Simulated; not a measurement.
**Ba2ScO3F: what symmetry allows forces and stress to be**

```
Ba Sc O F
1.0
    -2.08505    2.19646    7.11685
     2.03551   -2.19646    7.10170
     2.08505    2.19646   -7.11685
Ba Sc O F
2 1 3 1
Direct
  0.63752 0.63413 0.99662
  0.36115 0.36088 0.99973
  0.98701 0.98180 0.99480
  0.00654 0.50527 0.49873
  0.50798 0.00902 0.50104
  0.83860 0.83598 0.99738
  0.16120 0.17292 0.01172
```

All numbers below come from DFT PBE, scalar-relativistic, plane waves, PAW.

Cutoff 420 eV; k points 8×8×8 on the computed 7-atom cell (Γ-centred); Gaussian smearing, width 0.02 eV; no spin polarisation.

This distorted cell has space group Cm, with 2 operations.

Without a calculation: in which directions can each atom feel a force?

A force must be left unchanged by every operation that keeps its atom in place, so it lies in the space that those operations leave fixed. Atoms that the group maps onto each other feel forces of one size.
| atom | site symmetry | operations at the site | equivalent to atom | allowed force (Cartesian) |
| --- | --- | --- | --- | --- |
| Ba1 | m | 2 | 1 | in the plane normal to (0.00, 1.00, 0.00) |
| Ba2 | m | 2 | 2 | in the plane normal to (0.00, 1.00, 0.00) |
| Sc3 | m | 2 | 3 | in the plane normal to (0.00, 1.00, 0.00) |
| O4 | m | 2 | 4 | in the plane normal to (0.00, 1.00, 0.00) |
| O5 | m | 2 | 5 | in the plane normal to (0.00, 1.00, 0.00) |
| O6 | m | 2 | 6 | in the plane normal to (0.00, 1.00, 0.00) |
| F7 | m | 2 | 7 | in the plane normal to (0.00, 1.00, 0.00) |

That leaves 14 independent force components of 21, tied by 2 conditions that the forces sum to zero, so 12 remain. A relaxation in this cell that keeps the symmetry moves the atoms in these directions alone.

And the stress tensor?

It must be invariant under the point group, which leaves 4 independent components: yz, xy vanish.

Do the computed values obey this?

Yes. Forces (eV/Å):
```
Ba1  0.005  0.000 -0.607
Ba2 -0.042  0.000  0.313
Sc3  0.199  0.000 -0.272
O4   0.009  0.000  0.015
O5  -0.080  0.000 -0.282
O6  -0.038  0.000  0.480
F7  -0.054  0.000  0.353
```

Stress (GPa, compression positive, xx yy zz yz xz xy): -2.81 -8.17 -7.71 0.00 0.25 0.00. The program imposes the same operations on density, forces and stress, so this confirms the analysis and is no independent test of the calculation.

Cost: 1 run of about 1.7 core-minutes, on Arm Neoverse V1 (shared hosts).